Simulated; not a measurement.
Crystal: SnSeS.

```xyz
3
Lattice="3.7602 0.0000 0.0000 -1.8801 3.2564 0.0000 0.0000 0.0000 6.3640" Properties=species:S:1:pos:R:3 pbc="T T T"
Sn    0.0000    2.1710    0.0487
Se    0.0000    0.0000    4.8221
S     1.8801    1.0855    1.4933
```

The cell comes from a database or a generator and needn't be the stable form of this composition.

- Program: an electronic-structure code
- Task: relaxation of cell and atoms
- Functional: PBEsol
- Potentials or basis: built-in PAW
- Cutoff: 420 eV (not typed: the program's choice for these potentials)
- k mesh: 8 × 8 × 4
- Occupations: fermi-dirac, width 0.05 eV
- Spin: no spin polarisation

At the start: volume 25.98 Å³/atom.

Problem. How do energy, volume and symmetry change on relaxing?

Solution. It ends after 7 steps and the volume is 24.59 Å³/atom (-5.3 %); space group P3m1 (No. 156, to 0.05 Å).

The path:
```tsv
step	energy change (eV)	largest force (eV/Å)	volume (Å³)
1	0.0000	0.0505	77.93
2	-0.0070	0.0535	75.81
3	-0.0083	0.0207	75.14
4	-0.0097	0.0435	74.13
5	-0.0102	0.0221	73.67
6	-0.0102	0.0021	73.78
7	-0.0093	0.0021	73.78
```

Final structure:
```xyz
3
Lattice="3.7341 0.0000 0.0000 -1.8671 3.2339 0.0000 0.0000 0.0000 6.1095" Properties=species:S:1:pos:R:3 pbc="T T T"
Sn    0.0000    2.1559    0.0478
Se    0.0000    0.0000    4.5553
S     1.8671    1.0780    1.5064
```

Caveat: the plane-wave basis is chosen anew once the cell has moved, so the energies of steps on either side of that aren't comparable; this functional lacks dispersion, which binds the layers, so the pressure and a relaxed spacing across them are unreliable; the PAW data sets come from PBE, with cores solved anew for the run's functional, which leaves a small shift of forces and pressure.

Run time: the PBEsol cell relaxation behind this (3 atoms in its input) took 37 s of wall time on 2 threads of AMD EPYC (Zen 3), with a peak memory of 0.46 GiB. Launch command: `dft run input.yaml --threads 2 --pin off --max-ram 5632MiB --backend cpu --events-out ev --progress --plain --runs-dir out`. The host was shared, and the program was a development build.
